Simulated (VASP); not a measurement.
The system is TiH2.

```xyz
3
Lattice="-1.5965 1.5965 2.1335 1.5965 -1.5965 2.1335 1.5965 1.5965 -2.1335" Properties=species:S:1:pos:R:3 pbc="T T T"
Ti    0.0000    0.0000    0.0000
H     1.5965    0.0000    1.0668
H     0.0000    1.5965    1.0668
```

| Item | Value |
| --- | --- |
| Program | VASP 6.6.1 |
| Task | single point |
| Functional | PBE |
| Potentials or basis | VASP PAW PBE potentials, release 64 (Ti_sv, H) |
| Cutoff | 900 eV |
| k mesh | 8 × 8 × 8 |
| Occupations | gaussian, width 0.02 eV |
| Spin | no spin polarisation |

On this cell: pressure -0.9 GPa; largest force under 0.003 eV/Å; band gap on the k mesh none (metal or under the smearing width).

The same run follows on a disturbed copy (grid = ENCUT=900 k=8x8x8 ISMEAR=0 SIGMA=0.02 PREC=Accurate EDIFF=1e-08 LREAL=False ADDGRID=False LASPH=True; atoms moved at random, drawn with an rms of 0.1 Å):

```xyz
3
Lattice="-1.5965 1.5965 2.1335 1.5965 -1.5965 2.1335 1.5965 1.5965 -2.1335" Properties=species:S:1:pos:R:3 pbc="T T T"
Ti    0.0344   -0.0271   -0.1044
H     1.4909   -0.0336    1.0208
H     0.0685    1.5969    1.0876
```

Problem. What changes?

Solution. The energy (extrapolated to zero smearing) moves by +31.8 meV/atom; pressure 0.3 GPa; largest force 0.753 eV/Å; band gap on the k mesh none (metal or under the smearing width).

Forces in eV/Å, atoms in the order of the input:
```
Ti  -0.255  0.032  0.690
H    0.625  0.059 -0.041
H   -0.370 -0.092 -0.649
```

Stress tensor (GPa, compression positive):
```
 3.66 -0.06  4.27
-0.06 -2.68 -0.63
 4.27 -0.63 -0.21
```

Of two timed runs behind this (PBE single point; inputs of 3 atoms), the shorter needed 29 s of wall time and the longer 2 min, on one MPI rank of Intel Xeon Platinum 8259CL (Skylake/Cascade Lake). Launch command: `mpirun -np 1 vasp_std > vasp.out`. The hosts were shared with other jobs.
